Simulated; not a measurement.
Input of a run:

Contents of input.yaml:

```yaml
crystal:
  lattice:
    - [3.99, 0.0, 0.0]
    - [0.0, 3.99, 0.0]
    - [0.0, 0.0, 5.01]
  atoms:
    - { symbol: Pb, position: [0.5, 0.0, 0.76] }
    - { symbol: Pb, position: [0.0, 0.5, 0.24] }
    - { symbol: O, position: [0.5, 0.5, 0.0] }
    - { symbol: O, position: [0.0, 0.0, 0.0] }
hamiltonian:
  xc:
    exchange: hjs_pbesol
    correlation: pbesol
    exx: { coeff: 0.25, omega: 0.207 }
  pseudopotentials: { kind: paw }
kpoints:
  mp_grid: { grid: [4, 4, 3] }
  band_path:
    path:
      - [[0.0, 0.0, 0.0], [0.0, 0.5, 0.0], [0.5, 0.5, 0.0], [0.0, 0.0, 0.0], [0.0, 0.0, 0.5], [0.0, 0.5, 0.5], [0.5, 0.5, 0.5], [0.0, 0.0, 0.5]]
      - [[0.0, 0.5, 0.0], [0.0, 0.5, 0.5]]
      - [[0.5, 0.5, 0.0], [0.5, 0.5, 0.5]]
    npoints: 4
scf:
  occupations: { method: fermi_dirac, width: 0.05 }
  n_extra_bands: 10
output:
  forces: true
  stress: true
  eigenvalues: true
  fatbands: false
```

Potentials or basis: built-in PAW.

Run with:

```console
$ dft run input.yaml --threads 2 --pin off --max-ram 5632MiB --backend cpu --events-out ev --progress --plain --runs-dir out
```

(1) Predict the largest force.

(2) Predict the pressure.

(3) What does it give for the band gap on the k mesh?

(4) What does it give for the band gap along the path?

Results:

(1) 0.854 eV/Å.

(2) -3.6 GPa.

(3) 1.75 eV, indirect (least direct gap 3.14 eV).

(4) 1.75 eV, indirect (least direct gap 3.14 eV).

Caveat: spin-orbit coupling is left out, which as a rule narrows the gap of such compounds by several tenths of an eV; the PAW data sets come from PBE, with cores solved anew for the run's functional, which leaves a small shift of forces and pressure; the thresholds are loose for stress.

Cost: the HSEsol band structure behind this (4 atoms in its input) took 7.3 min (wall time) on 2 threads of Intel Xeon at 2.5 GHz (Skylake/Cascade Lake), with a peak memory of 1.1 GiB. The host was shared with other jobs. The program was a development build.
